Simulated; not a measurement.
**BaF2: the effect of functional**

BaF2:

```xyz
6
Lattice="4.4554 0.0000 0.0000 -2.2277 3.8585 0.0000 0.0000 0.0000 6.2167" Properties=species:S:1:pos:R:3 pbc="T T T"
Ba    2.2277    1.2862    4.6625
Ba    0.0000    2.5723    1.5542
F     0.0000    2.5723    4.6625
F     2.2277    1.2862    1.5542
F     0.0000    0.0000    0.0000
F     0.0000    0.0000    3.1083
```

The cell comes from a database or a generator and needn't be the stable form of this composition.

Alike in all runs:

| Item | Value |
| --- | --- |
| Program | unnamed code |
| Task | band structure |
| Potentials or basis | all-electron LAPW, scalar-relativistic |
| Basis error allowed | 0.002 eV/atom |
| k mesh | 7 × 7 × 5 |
| Occupations | fermi-dirac, width 0.05 eV |
| Spin | no spin polarisation |

```tsv
functional	cutoff	gap on the mesh (eV)	pressure (GPa)
PBEsol	217 eV (chosen from the basis error)	5.80	-4.5
LDA	216 eV (chosen from the basis error)	5.69	-7.7
r2SCAN	217 eV (chosen from the basis error)	?	?
```

What does the run with functional r2SCAN give?

gap on the mesh 6.77 eV; pressure -3.2 GPa.

Caveats: spin-orbit coupling is left out, which moves the levels of the heavy elements; the mesh misses the band edges, which the band path finds closer together (some runs).

Wall times with 6 atoms in the input: LDA band structure, 17 s; PBEsol band structure, 17 s; r2SCAN band structure, 17 s. They ran on 4 threads of Arm Neoverse V2. The times give a sense of scale, and aren't a controlled comparison. The hosts were shared, so the times are rough. The program was a development build.
